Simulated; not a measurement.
**VRu: properties at the relaxed cell**

The task here is to estimate one member of a computed series from the others.

Computed with an electronic-structure code (DFT PBEsol, scalar-relativistic, plane waves, PAW, unless a step's input says otherwise).

1 further run of the same task is left out (set aside as unsound or not needed).

## The starting structure

It takes space group Pm-3m (No. 221, cubic). The conventional cell has a = 2.971 Å, b = 2.971 Å, c = 2.971 Å, α = 90.00°, β = 90.00°, γ = 90.00°. V (site symmetry m-3m) has 8 Ru at 2.57 Å in its first shell of neighbours. Ru (site symmetry m-3m) is surrounded by 8 V at 2.57 Å.

As a file:

```cif
data_structure
_symmetry_space_group_name_H-M 'Pm-3m'
_symmetry_Int_Tables_number 221
_cell_length_a 2.9712
_cell_length_b 2.9712
_cell_length_c 2.9712
_cell_angle_alpha 90.000
_cell_angle_beta 90.000
_cell_angle_gamma 90.000
_cell_volume 26.23
loop_
_atom_site_label
_atom_site_type_symbol
_atom_site_symmetry_multiplicity
_atom_site_Wyckoff_symbol
_atom_site_fract_x
_atom_site_fract_y
_atom_site_fract_z
_atom_site_occupancy
V1 V 1 b 0.50000 0.50000 0.50000 1
Ru1 Ru 1 a 0.00000 0.00000 0.00000 1
```

This cell was relaxed beforehand with the same method: volume 13.12 Å³/atom, gap on the mesh none (metal), site moments up to 0.3 μB.

Set-up of the first run:

Input file input.yaml:

```yaml
crystal:
  lattice:
    - [2.9712108463, 0.0, 0.0]
    - [0.0, 2.9712108463, 0.0]
    - [0.0, 0.0, 2.9712108463]
  atoms:
    - { symbol: V, position: [0.5, 0.5, 0.5], spin: 0.3 }
    - { symbol: Ru, position: [0.0, 0.0, 0.0] }
basis:
  ecutwfc: 420
kpoints:
  mp_grid: { grid: [14, 14, 14] }
  band_path:
    path:
      - [[0.0, 0.0, 0.0], [0.0, 0.5, 0.0], [0.5, 0.5, 0.0], [0.0, 0.0, 0.0], [0.5, 0.5, 0.5], [0.0, 0.5, 0.0]]
      - [[0.5, 0.5, 0.5], [0.5, 0.5, 0.0]]
    npoints: 14
hamiltonian:
  xc: pbesol
scf:
  occupations: { method: gaussian, width: 0.1 }
  n_extra_bands: 6
output:
  forces: true
  stress: true
  eigenvalues: true
  populations: true
  dos: { projected: true, de: 0.02, nscf_kmesh: { grid: [21, 21, 21] } }
  bader: true
  write_density: true
  write_potential: true
  elf: true
  volumetric_format: npy
magnetization:
  spin_polarized: true
checkpoint:
  read: start.run
  write: ck
  compress: false
  write_wavefunctions: false
  write_every: 100000
```

Launch:

```bash
> dft run input.yaml --threads 1 --pin off --max-ram 2560MiB --backend cpu --events-out ev --progress --plain --runs-dir out
```

Steps of the session up to this table: Bands, states and charges; The cell scaled to 0.97 of its volume; The cell scaled to 1.03 of its volume; Volume × 0.94; The cell scaled to 1.06 of its volume.

One of the session's tables, all rows but one given; the rest of the session is left out.

It belongs to the step «Fit of the equation of state». 

| volume (Å³/atom) | energy above the lowest point (meV/atom) | pressure (GPa) | largest moment (μB) |
| --- | --- | --- | --- |
| 12.328 | 44.4 | 19.29 | 0.00 |
| 12.722 | 10.5 | 8.76 | 0.02 |
| 13.115 | 0.0 | 0.00 | 0.27 |
| 13.509 | ? | ? | ? |
| 13.902 | 34.6 | -13.44 | 0.58 |

Q: Estimate the row for volume (Å³/atom) = 13.509 from the others.

Worked estimate for «energy above the lowest point (meV/atom)». A straight line through the neighbours (13.115, 0.0) and (13.902, 34.6) gives 0.0 + (34.6 − 0.0) × (13.509 − 13.115) / (13.902 − 13.115) = 17.3; a parabola fitted to 3 rows on both sides gives 8.0.

As computed: energy above the lowest point (meV/atom): 9.2; pressure (GPa): -7.28; largest moment (μB): 0.45. In «energy above the lowest point (meV/atom)» the line misses by +8.1 and the parabola by -1.2.

Limits of these values: Warnings in the runs' records: seeded moment not kept, stability check not made.

Timing: 6 of the runs behind this (inputs of 2 atoms) took 11 to 65 s of wall time each (median 22 s), on one thread of Arm Neoverse V1 or Arm Neoverse V2. For example: PBEsol single point (4 runs), 11 to 27 s each; PBEsol cell relaxation, 65 s. The times give a sense of scale, and aren't a controlled comparison. The hosts were shared with other jobs. The program was a development build.
